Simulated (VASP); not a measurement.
# AlH3 (Pnnm) in VASP: a series of runs, part 2 of 2

VASP 6.6.1.

### 3 Electric field gradients, PBE

Input file INCAR:

```
SYSTEM = AlH3
PREC = Accurate
ENCUT = 520
EDIFF = 1E-8
ISMEAR = -1
SIGMA = 0.02
LREAL = Auto
LASPH = .TRUE.
NELM = 60
ALGO = Fast
ISIF = 2
LWAVE = .FALSE.
LCHARG = .FALSE.
GGA = PE
LEFG = .TRUE.
NBANDS = 36
```

Input file KPOINTS:

```
regular mesh
0
G
  5 4 4
  0 0 0
```

Input file POSCAR:

```
AlH3
1.0
    5.3806200000      0.0000000000      0.0000000000
    0.0000000000      7.3555300000      0.0000000000
    0.0000000000      0.0000000000      5.7750900000
Al H
6 18
Direct
    0.0000000000      0.0000000000      0.5000000000
    0.5000000000      0.5000000000      0.0000000000
    0.7874200000      0.0848600000      0.0000000000
    0.2125800000      0.9151400000      0.0000000000
    0.2874200000      0.4151400000      0.5000000000
    0.7125800000      0.5848600000      0.5000000000
    0.0000000000      0.5000000000      0.5000000000
    0.5000000000      0.0000000000      0.0000000000
    0.7622000000      0.0777000000      0.3088000000
    0.2378000000      0.9223000000      0.3088000000
    0.2622000000      0.4223000000      0.1912000000
    0.7378000000      0.5777000000      0.1912000000
    0.2378000000      0.9223000000      0.6912000000
    0.7622000000      0.0777000000      0.6912000000
    0.7378000000      0.5777000000      0.8088000000
    0.2622000000      0.4223000000      0.8088000000
    0.0936000000      0.1302000000      0.0000000000
    0.9064000000      0.8698000000      0.0000000000
    0.5936000000      0.3698000000      0.5000000000
    0.4064000000      0.6302000000      0.5000000000
    0.6250000000      0.2775000000      0.0000000000
    0.3750000000      0.7225000000      0.0000000000
    0.1250000000      0.2225000000      0.5000000000
    0.8750000000      0.7775000000      0.5000000000
```

Potentials or basis: VASP PAW PBE potentials, release 64 (Al, H).

Run with:

```sh
$ cat potpaw_PBE.64/Al/POTCAR potpaw_PBE.64/H/POTCAR > POTCAR
$ mpirun -np 1 vasp_std > vasp.out
```

OUTCAR:

```text
SYSTEM = AlH3
   PREC = Accurate
   ENCUT = 520
   EDIFF = 1E-8
   ISMEAR = -1
   LREAL = Auto
   LASPH = .TRUE.
   NELM = 60
   ISIF = 2
   GGA = PE

 ion  position               nearest neighbor table
   1  0.000  0.000  0.500-  23 1.77  24 1.77  13 1.78  14 1.78   9 1.78  10 1.78   3 3.17   4 3.17
                             3 3.17   4 3.17
   2  0.500  0.500  0.000-  21 1.77  22 1.77  15 1.78  16 1.78  11 1.78  12 1.78   5 3.17   6 3.17
                             5 3.17   6 3.17
   3  0.787  0.085  0.000-  21 1.66   8 1.67  17 1.68  18 1.71  14 1.79   9 1.79   4 2.61   1 3.17
                             1 3.17   4 3.34
   4  0.213  0.915  0.000-  22 1.66   8 1.67  18 1.68  17 1.71  13 1.79  10 1.79   3 2.61   1 3.17
                             1 3.17   3 3.34
   5  0.287  0.415  0.500-  23 1.66   7 1.67  19 1.68  20 1.71  16 1.79  11 1.79   6 2.61   2 3.17
                             2 3.17   6 3.34
   6  0.713  0.585  0.500-  24 1.66   7 1.67  20 1.68  19 1.71  15 1.79  12 1.79   5 2.61   2 3.17
                             2 3.17   5 3.34
   7  0.000  0.500  0.500-   5 1.67   6 1.67
   8  0.500  0.000  0.000-   3 1.67   4 1.67
   9  0.762  0.078  0.309-   1 1.78   3 1.79
  10  0.238  0.922  0.309-   1 1.78   4 1.79
  11  0.262  0.422  0.191-   2 1.78   5 1.79
  12  0.738  0.578  0.191-   2 1.78   6 1.79
[... 10 lines left out ...]
  23  0.125  0.222  0.500-   5 1.66   1 1.77
  24  0.875  0.778  0.500-   6 1.66   1 1.77

  LATTYP: Found a simple orthorhombic cell.
 ALAT       =     5.3806200000
 B/A-ratio  =     1.0733131126
 C/A-ratio  =     1.3670413447

  Lattice vectors:

 A1 = (  -5.3806200000,   0.0000000000,   0.0000000000)
 A2 = (   0.0000000000,   0.0000000000,   5.7750900000)
 A3 = (   0.0000000000,   7.3555300000,   0.0000000000)

Analysis of symmetry for initial positions (statically):
=====================================================================
 Subroutine PRICEL returns:
 Original cell was already a primitive cell.

 Routine SETGRP: Setting up the symmetry group for a
[... 1035 lines left out ...]
     0.000000000  0.000000000  5.775090000     0.000000000  0.000000000  0.173157475

 POSITION                                       TOTAL-FORCE (eV/Angst)
 -----------------------------------------------------------------------------------
      0.00000      0.00000      2.88754        -0.000000      0.000000     -0.000000
      2.69031      3.67776      0.00000        -0.000000      0.000000     -0.000000
      4.23681      0.62419      0.00000        -0.584355     -0.063443     -0.000000
      1.14381      6.73134      0.00000         0.584355      0.063443     -0.000000
      1.54650      3.05357      2.88754        -0.584355      0.063443     -0.000000
      3.83412      4.30196      2.88754         0.584355     -0.063443     -0.000000
[... 16 lines left out ...]
      0.67258      1.63661      2.88754         0.103098     -0.742350     -0.000000
      4.70804      5.71892      2.88754        -0.103098      0.742350     -0.000000
 -----------------------------------------------------------------------------------
    total drift:                               -0.000000      0.000000      0.000000

  FREE ENERGIE OF THE ION-ELECTRON SYSTEM (eV)
  ---------------------------------------------------
  free  energy   TOTEN  =       -82.5149798060 eV

  energy  without entropy=      -82.5149798060  energy(sigma->0) =      -82.51497981

 Electric field gradients (V/A^2)
---------------------------------------------------------------------
 ion       V_xx      V_yy      V_zz      V_xy      V_xz      V_yz
---------------------------------------------------------------------
   1      -3.527     2.613     0.914     4.862    -0.000    -0.000
   2      -3.527     2.613     0.914    -4.862     0.000    -0.000
   3     -16.753     0.463    16.290     4.145    -0.000    -0.000
   4     -16.753     0.463    16.290     4.145     0.000     0.000
   5     -16.753     0.463    16.290    -4.145    -0.000    -0.000
   6     -16.753     0.463    16.290    -4.145    -0.000     0.000
[... 16 lines left out ...]
  23      -2.552    10.157    -7.605     9.394     0.000    -0.000
  24      -2.552    10.157    -7.605     9.394    -0.000    -0.000
---------------------------------------------------------------------

 Electric field gradients after diagonalization (V/A^2)
 (convention: |V_zz| > |V_xx| > |V_yy|)
----------------------------------------------------------------------
 ion       V_xx      V_yy      V_zz     asymmetry (V_yy - V_xx)/ V_zz
----------------------------------------------------------------------
   1       5.293     0.914    -6.207       0.705
   2       5.293     0.914    -6.207       0.705
   3      16.290     1.409   -17.699       0.841
   4      16.290     1.409   -17.699       0.841
   5      16.290     1.409   -17.699       0.841
   6      16.290     1.409   -17.699       0.841
[... 16 lines left out ...]
  23      -7.605    -7.539    15.144       0.004
  24      -7.605    -7.539    15.144       0.004
----------------------------------------------------------------------

           NMR quadrupolar parameters

 Cq : quadrupolar parameter    Cq=e*Q*V_zz/h
 eta: asymmetry parameters     (V_yy - V_xx)/ V_zz
 Q  : nuclear electric quadrupole moment in mb (millibarn)
----------------------------------------------------------------------
 ion       Cq(MHz)       eta       Q (mb)
----------------------------------------------------------------------
   1      -0.015       0.705       1.000
   2      -0.015       0.705       1.000
   3      -0.043       0.841       1.000
   4      -0.043       0.841       1.000
   5      -0.043       0.841       1.000
   6      -0.043       0.841       1.000
[... 16 lines left out ...]
  23       0.037       0.004       1.000
  24       0.037       0.004       1.000
----------------------------------------------------------------------
```

OSZICAR:

```text
N       E                     dE             d eps       ncg     rms          rms(c)
DAV:   1     0.265942240309E+02    0.26594E+02   -0.12951E+04  1944   0.802E+02
DAV:   2    -0.802365904782E+02   -0.10683E+03   -0.10174E+03  2348   0.127E+02
DAV:   3    -0.869585126406E+02   -0.67219E+01   -0.66841E+01  2452   0.316E+01
[... 11 lines left out ...]
RMM:  15    -0.825149805829E+02    0.11787E-06   -0.36250E-06  2712   0.793E-03    0.188E-02
RMM:  16    -0.825149798713E+02    0.71159E-06   -0.15034E-06  2305   0.435E-03    0.366E-03
RMM:  17    -0.825149799157E+02   -0.44426E-07   -0.31389E-07  2320   0.227E-03    0.103E-03
RMM:  18    -0.825149798719E+02    0.43785E-07   -0.85908E-08  2542   0.123E-03    0.482E-04
RMM:  19    -0.825149798046E+02    0.67339E-07   -0.44945E-08  2288   0.815E-04    0.108E-03
RMM:  20    -0.825149798060E+02   -0.14301E-08   -0.77466E-09  1482   0.428E-04
   1 F= -.82514980E+02 E0= -.82514980E+02  d E =-.111868E-10
```

Run time: 8.5 min. Hardware: 1 thread of AMD EPYC 7R43 (Zen 3), shared host; peak memory 0.36 GiB.

What came out:

- Free energy: -82.5150 eV
- Pressure: 0.0 GPa
- Largest force: 0.755 eV/Å
- Band gap on the k mesh: 3.18 eV, indirect (least direct gap 3.48 eV)

Forces on the atoms (eV/Å):
```
Al   0.000  0.000  0.000
Al   0.000  0.000  0.000
Al  -0.584 -0.063  0.000
Al   0.584  0.063  0.000
Al  -0.584  0.063  0.000
Al   0.584 -0.063  0.000
H    0.000  0.000  0.000
H    0.000  0.000  0.000
H    0.587 -0.170 -0.249
H   -0.587  0.170 -0.249
H    0.587  0.170  0.249
H   -0.587 -0.170  0.249
H   -0.587  0.170  0.249
H    0.587 -0.170  0.249
H   -0.587 -0.170 -0.249
H    0.587  0.170 -0.249
H    0.058  0.752  0.000
H   -0.058 -0.752  0.000
H    0.058 -0.752  0.000
H   -0.058  0.752  0.000
H    0.103  0.742  0.000
H   -0.103 -0.742  0.000
H    0.103 -0.742  0.000
H   -0.103  0.742  0.000
```

Levels at points of the mesh, in eV from the valence-band top:
| k point | band 14 | band 15 | band 16 | band 17 | band 18 | band 19 | band 20 | band 21 | band 22 | band 23 |
| --- | --- | --- | --- | --- | --- | --- | --- | --- | --- | --- |
| (0.00, 0.00, 0.00) | -1.43 | -1.39 | -1.36 | -1.07 | -0.52 | 3.35 | 3.56 | 3.95 | 4.77 | 5.00 |
| (0.00, 0.50, 0.00) | -1.55 | -1.34 | -1.34 | -1.01 | -1.01 | 3.20 | 3.20 | 4.72 | 4.72 | 5.29 |
| (0.00, 0.00, 0.50) | -1.21 | -1.05 | -1.05 | -0.90 | -0.90 | 3.51 | 3.51 | 4.98 | 4.98 | 5.02 |
| (0.00, 0.50, 0.50) | -2.07 | -0.89 | -0.89 | -0.78 | -0.78 | 3.86 | 3.86 | 4.71 | 4.71 | 5.39 |

Electric field gradients, principal values (V/Å²):
```
atom     Vxx     Vyy      Vzz
1 Al   0.914   5.293   -6.207
2 Al   0.914   5.293   -6.207
3 Al   1.409  16.290  -17.699
4 Al   1.409  16.290  -17.699
5 Al   1.409  16.290  -17.699
6 Al   1.409  16.290  -17.699
 7 H  -8.780  -8.870   17.650
 8 H  -8.780  -8.870   17.650
 9 H  -2.805  -5.599    8.404
10 H  -2.805  -5.599    8.404
11 H  -2.805  -5.599    8.404
12 H  -2.805  -5.599    8.404
13 H  -2.805  -5.599    8.404
14 H  -2.805  -5.599    8.404
15 H  -2.805  -5.599    8.404
16 H  -2.805  -5.599    8.404
17 H   0.356   7.007   -7.363
18 H   0.356   7.007   -7.363
19 H   0.356   7.007   -7.363
20 H   0.356   7.007   -7.363
21 H  -7.539  -7.605   15.144
22 H  -7.539  -7.605   15.144
23 H  -7.539  -7.605   15.144
24 H  -7.539  -7.605   15.144
```

Caveat: an odd mesh through Γ misses points on the zone boundary, where band edges often lie.
